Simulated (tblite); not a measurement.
# GFN1-xTB (tblite) on LaSb: a test of settings

Which settings matter? One reference run, then one change at a time; some changes are unwise on purpose.

Program: tblite 0.8.0. Level of theory: GFN1-xTB (tblite), atoms fixed, no spin polarisation. These are calculated values, not measurements.

**What is known from experiment.**

Shubnikov–de Haas oscillations in single crystals grown from tin flux give the extremal areas of the Fermi surface. For the field along [001], the two lowest frequencies are 210.4 and 430.8 T at 1.8 K [1]. A second study, at 2.5 K, finds 212 T for the electron pocket at X and 430 T for the smaller hole pocket at Γ, the latter from a fit to the angle dependence [2]. The two sets agree to within 1%. A similar fit gives the larger hole pocket a minimum of 890 T, for the field along [011] [2]. Spin–orbit coupling splits the Sb 5p states at Γ by several tenths of an eV, so a calculation must include it before its hole pockets are compared with these frequencies.

Soft-x-ray photoemission at 40 K, on a Bridgman crystal cleaved along (100), places the bottom of the La 5d conduction band at X 0.25–0.3 eV below the Fermi level, and the nearly flat top Sb 5p band there at about 0.5 eV [3]. The source concludes that these bands do not cross. In normal-emission spectra presumed to be of LaSb, a valence band disperses from about 0.5 eV near Γ to about 2.5 eV midway between Γ and X, and returns towards 2 eV near X [3]. Raman spectra at 5 K show a broad peak near 18 meV, assigned to phonons because CeSb shows it too [4]. Since first-order Raman scattering is forbidden in ideal rock salt, this peak is better compared with a phonon density of states than with a zone-centre mode.

Sources

[1] "Presence of Exotic Electronic Surface States in LaBi and LaSb" (2016, arXiv:1607.04178)
[2] "Separation of Electron and Hole Dynamics in the Semimetal LaSb" (2017, arXiv:1708.05416)
[3] "Three-dimensional band structure of LaSb and CeSb:Absence of band inversion" (2017, arXiv:1707.05100)
[4] "Multipole polaron in the devil's staircase of CeSb" (2021, arXiv:2105.11772)

This is context; the session makes no direct comparison.

### Step 1. The structure to begin with

The structure is cubic, space group Fm-3m (No. 225). Conventional cell: a = 6.563 Å, b = 6.563 Å, c = 6.563 Å, α = 90.00°, β = 90.00°, γ = 90.00°. La (site symmetry m-3m) has 6 Sb at 3.28 Å as nearest neighbours. Around Sb (site symmetry m-3m) lie 6 La at 3.28 Å.

As a file:

```
CELL_PARAMETERS angstrom
0.00000 3.28139 3.28139
3.28139 0.00000 3.28139
3.28139 3.28139 0.00000
ATOMIC_POSITIONS crystal
La 0.00000 0.00000 0.00000
Sb 0.50000 0.50000 0.50000
```

### Step 2. The reference run

The input, run.py:

```python
import json
from ase import Atoms
from ase.build import make_supercell
from ase.units import Bohr, GPa, Hartree
from tblite.interface import Calculator

atoms = Atoms(['La', 'Sb'],
              cell=[[0.0, 3.28138502, 3.28138502], [3.28138502, 0.0, 3.28138502], [3.28138502, 3.28138502, 0.0]],
              scaled_positions=[[0.0, 0.0, 0.0], [0.5, 0.5, 0.5]],
              pbc=True)
cluster = make_supercell(atoms, [[-2, 2, 2], [2, -2, 2], [2, 2, -2]])
calc = Calculator('GFN1-xTB', cluster.numbers, cluster.positions / Bohr, lattice=cluster.cell[:] / Bohr, periodic=cluster.pbc)
calc.set('temperature', 0.02 / Hartree)
calc.set('max-iter', 150)
res = calc.singlepoint()
levels = res.get('orbital-energies') * Hartree
nv = round(res.get('orbital-occupations').sum() / 2)
cells = len(cluster) // len(atoms)
out = {'energy_per_cell': res.get('energy') * Hartree / cells, 'homo': levels[nv - 1], 'lumo': levels[nv],
       'stress': (-res.get('virial') * Hartree / cluster.get_volume() / GPa).tolist(), 'charges': res.get('charges')[:len(atoms)].tolist(), 'electrons': 2 * nv / cells}
json.dump(out, open('results.json', 'w'))
for key, value in out.items():
    print(key, value)
```

Launch:

```
$ python run.py
```

Log (excerpt; [...] marks lines left out):

```text
------------------------------------------------------------
  cycle        total energy    energy error   density error
------------------------------------------------------------
      1     -92.53276444953  -9.1923381E+01   1.1550046E+00
      2     -92.02233454278   5.1042991E-01   2.6346631E+00
      3     -105.2196858674  -1.3197351E+01   7.8635708E-01
      4     -99.71237733634   5.5073085E+00   6.4927329E-01
      5     -105.1896207222  -5.4772434E+00   5.1129464E-01
      6     -105.7587860284  -5.6916531E-01   4.7440329E-01
      7     -106.6432679979  -8.8448197E-01   4.2358621E-01
      8     -106.7825082197  -1.3924022E-01   4.1492559E-01
      9     -106.7822845111   2.2370861E-04   4.1493647E-01
     10     -106.8810663266  -9.8781816E-02   4.0725348E-01
     11     -109.7228003434  -2.8417340E+00   1.6318477E-01
     12     -108.2946902885   1.4281101E+00   3.1673227E-01
     13     -108.0069899419   2.8770035E-01   3.4710575E-01
     14     -108.5144612775  -5.0747134E-01   3.0308008E-01
     15     -108.4118609075   1.0260037E-01   3.1880027E-01
     16     -108.4026076825   9.2532250E-03   3.2061671E-01
     17     -105.9413946726   2.4612130E+00   4.2655545E-01
     18     -101.8582066377   4.0831880E+00   7.6975616E-01
     19     -107.6879072797  -5.8297006E+00   3.8977346E-01
     20     -107.8000693465  -1.1216207E-01   4.1855351E-01
     21     -108.1954897619  -3.9542042E-01   4.0633519E-01
     22     -108.8210090743  -6.2551931E-01   3.9297045E-01
     23     -109.1943139250  -3.7330485E-01   3.0125487E-01
     24     -109.4889431979  -2.9462927E-01   2.4500594E-01
     25     -109.6310507905  -1.4210759E-01   2.3957071E-01
     26     -109.9495847262  -3.1853394E-01   1.6711340E-01
     27     -110.0295725900  -7.9987864E-02   1.1179755E-01
[... 53 lines of this table left out ...]
     81     -110.2909062807  -4.3568778E-05   1.5637599E-03
     82     -110.2909559674  -4.9686649E-05   4.8619499E-04
     83     -110.2909569474  -9.7996609E-07   4.3343918E-04
     84     -110.2909555814   1.3659841E-06   4.9760386E-04
     85     -110.2909609271  -5.3457412E-06   1.1808070E-04
     86     -110.2909609938  -6.6644262E-08   1.0329323E-04
     87     -110.2909606898   3.0396859E-07   1.4913680E-04
     88     -110.2909611298  -4.3998408E-07   5.5147545E-05
     89     -110.2909609757   1.5409717E-07   9.8855679E-05
     90     -110.2909610703  -9.4624113E-08   7.2648480E-05
     91     -110.2909611100  -3.9679023E-08   5.8514298E-05
     92     -110.2909611428  -3.2807975E-08   4.2382814E-05
     93     -110.2909611786  -3.5845432E-08   1.2437273E-05
------------------------------------------------------------

 total:                                  18.993 sec
energy_per_cell -93.78655998845237
homo -7.062417793916656
lumo -7.062417786974957
stress [[-14.819645046385821, 8.478448355175059e-12, 3.082546536999526e-11], [8.478304741659345e-12, -14.819645047689157, 4.504189473467437e-11], [3.0825418397409177e-11, 4.504165567178529e-11, -14.81964504609979]]
charges [0.12130534528158843, -0.1212866781110018]
electrons 8.0
```

It took 20 s on 1 thread of Arm Neoverse N1, shared host; peak memory 0.14 GiB.

No gap; pressure -14.8 GPa. The 64 atoms of the cluster fold only a few k-points onto the zone centre, so gap and energy may not be converged in the cluster's size.

### Step 3. Change: accuracy = 10.0

run.py: that of step 2 with these lines changed.

```diff
@@ -14,2 +14,3 @@
 calc.set('max-iter', 150)
+calc.set('accuracy', 10.0)
 res = calc.singlepoint()
```

Launch:

```
$ python run.py
```

Log:

```text
------------------------------------------------------------
  cycle        total energy    energy error   density error
------------------------------------------------------------
      1     -92.53275225345  -9.1923369E+01   1.1550047E+00
      2     -92.02219099077   5.1056126E-01   2.6346635E+00
      3     -105.2196938180  -1.3197503E+01   7.8635690E-01
      4     -99.71239036498   5.5073035E+00   6.4927326E-01
      5     -105.1896257634  -5.4772354E+00   5.1129447E-01
      6     -105.7587942060  -5.6916844E-01   4.7440296E-01
      7     -106.6432847821  -8.8449058E-01   4.2358545E-01
      8     -106.7825233972  -1.3923862E-01   4.1492493E-01
      9     -106.7822996061   2.2379105E-04   4.1493582E-01
     10     -106.8810843984  -9.8784792E-02   4.0725263E-01
     11     -109.7228471461  -2.8417627E+00   1.6317845E-01
     12     -108.2947389931   1.4281082E+00   3.1672794E-01
     13     -108.0070087359   2.8773026E-01   3.4710487E-01
     14     -108.5143578414  -5.0734911E-01   3.0308957E-01
     15     -108.4118375588   1.0252028E-01   3.1879084E-01
     16     -108.4023987416   9.4388172E-03   3.2064495E-01
     17     -105.9414962009   2.4609025E+00   4.2655130E-01
     18     -101.8582425466   4.0832537E+00   7.6975543E-01
     19     -107.6891192853  -5.8308767E+00   3.8932837E-01
     20     -107.7248385193  -3.5719234E-02   4.1962452E-01
     21     -108.8099521803  -1.0851137E+00   4.2658513E-01
     22     -109.0425556347  -2.3260345E-01   3.5310105E-01
     23     -109.2690298428  -2.2647421E-01   2.7571493E-01
     24     -109.5109599586  -2.4193012E-01   2.4590522E-01
     25     -109.8554713842  -3.4451143E-01   2.1296998E-01
     26     -109.9648131080  -1.0934172E-01   1.5301822E-01
     27     -109.8716540287   9.3159079E-02   1.3485715E-01
[... 46 lines of this table left out ...]
     74     -110.2908583980  -2.5578319E-05   2.3603769E-03
     75     -110.2908412251   1.7172899E-05   2.4984060E-03
     76     -110.2907372680   1.0395715E-04   3.2537332E-03
     77     -110.2907614715  -2.4203467E-05   3.0624851E-03
     78     -110.2908473812  -8.5909746E-05   2.3350002E-03
     79     -110.2908602348  -1.2853602E-05   2.1708486E-03
     80     -110.2908738842  -1.3649384E-05   2.0183891E-03
     81     -110.2909289756  -5.5091386E-05   1.2485862E-03
     82     -110.2909463851  -1.7409530E-05   8.8044559E-04
     83     -110.2909474431  -1.0580331E-06   8.5336713E-04
     84     -110.2909529963  -5.5531164E-06   6.9469136E-04
     85     -110.2909635275  -1.0531224E-05   1.3908907E-04
     86     -110.2909637098  -1.8234800E-07   1.0390800E-04
------------------------------------------------------------

 total:                                  16.305 sec
energy_per_cell -93.78656214086122
homo -7.062357866093577
lumo -7.062357749385595
stress [[-14.819407317468075, 1.8431955769651268e-09, 6.399754617639235e-09], [1.8431955203135921e-09, -14.819407283859428, -1.1588807990949088e-08], [6.399754664314491e-09, -1.158880784873801e-08, -14.819407481036722]]
charges [0.12107530165626201, -0.12139534332436663]
electrons 8.0
```

Wall time 17 s (1 thread of Arm Neoverse N1, shared host); peak memory 0.14 GiB.

Neither run has a gap; the energy moves by 0.0 meV/atom.

### Step 4. Change: mixer-damping = 0.7

run.py: that of step 3 with these lines changed.

```diff
@@ -14,3 +14,3 @@
 calc.set('max-iter', 150)
-calc.set('accuracy', 10.0)
+calc.set('mixer-damping', 0.7)
 res = calc.singlepoint()
```

Launch:

```
$ python run.py
```

Log:

```text
------------------------------------------------------------
  cycle        total energy    energy error   density error
------------------------------------------------------------
      1     -92.53276444953  -9.1923381E+01   1.1550046E+00
      2     -191.9666736735  -9.9433909E+01   3.0755604E+00
      3     -101.9693348516   8.9997339E+01   6.8737241E-01
      4     -95.59641013717   6.3729247E+00   6.2351241E-01
      5     -105.6123441871  -1.0015934E+01   4.6987956E-01
      6     -106.6546955804  -1.0423514E+00   4.1195640E-01
      7     -107.1038412513  -4.4914567E-01   3.8711863E-01
      8     -107.7467890058  -6.4294775E-01   3.5100658E-01
      9     -107.6594136905   8.7375315E-02   3.5653806E-01
     10     -109.8274484245  -2.1680347E+00   1.8777292E-01
     11     -109.9617915484  -1.3434312E-01   1.7020608E-01
     12     -109.5998634911   3.6192806E-01   2.0892834E-01
     13     -109.7659218496  -1.6605836E-01   1.9577911E-01
     14     -109.5586730540   2.0724880E-01   2.2621618E-01
     15     -108.7126974291   8.4597562E-01   3.1215830E-01
     16     -109.0125680376  -2.9987061E-01   2.8255718E-01
     17     -108.4591615144   5.5340652E-01   3.3464501E-01
     18     -108.4765067624  -1.7345248E-02   3.4643004E-01
     19     -108.7663335966  -2.8982683E-01   3.0841075E-01
     20     -108.7985289228  -3.2195326E-02   3.0811478E-01
     21     -108.8727642371  -7.4235314E-02   2.9857516E-01
     22     -109.0941485153  -2.2138428E-01   2.7734235E-01
     23     -109.1923885440  -9.8240029E-02   2.7110909E-01
     24     -109.4629786229  -2.7059008E-01   2.5609677E-01
     25     -109.8463528967  -3.8337427E-01   1.8612865E-01
     26     -109.9172118869  -7.0858990E-02   1.6886500E-01
     27     -109.8798655478   3.7346339E-02   1.7513357E-01
[... 89 lines of this table left out ...]
    117     -110.2909602181  -9.7530950E-07   2.3045447E-04
    118     -110.2909604727  -2.5456934E-07   1.8514145E-04
    119     -110.2909608358  -3.6309488E-07   1.3390757E-04
    120     -110.2909609539  -1.1815121E-07   1.0465029E-04
    121     -110.2909610272  -7.3235768E-08   8.6554579E-05
    122     -110.2909610604  -3.3230052E-08   7.6759037E-05
    123     -110.2909611130  -5.2572148E-08   5.8705645E-05
    124     -110.2909611436  -3.0616064E-08   4.5006291E-05
    125     -110.2909611558  -1.2158253E-08   3.6484864E-05
    126     -110.2909611640  -8.2788745E-09   3.0388467E-05
    127     -110.2909611677  -3.6908858E-09   2.6971861E-05
    128     -110.2909611741  -6.3364638E-09   2.0824061E-05
    129     -110.2909611774  -3.3042085E-09   1.5787665E-05
------------------------------------------------------------

 total:                                  24.599 sec
energy_per_cell -93.78655998736834
homo -7.062419437115271
lumo -7.062419419368754
stress [[-14.819646538900196, 2.1234480874804383e-10, -8.377129453647932e-11], [2.1234487918677345e-10, -14.819646540076672, 4.5614301423185207e-11], [-8.377114083837583e-11, 4.561427641251613e-11, -14.819646542361081]]
charges [0.12130661622991301, -0.1212862675590215]
electrons 8.0
```

Wall time 26 s (1 thread of Arm Neoverse N1, shared host); peak memory 0.14 GiB.

Neither run has a gap; the energy moves by 0.0 meV/atom.

[end of part 1 of 2]
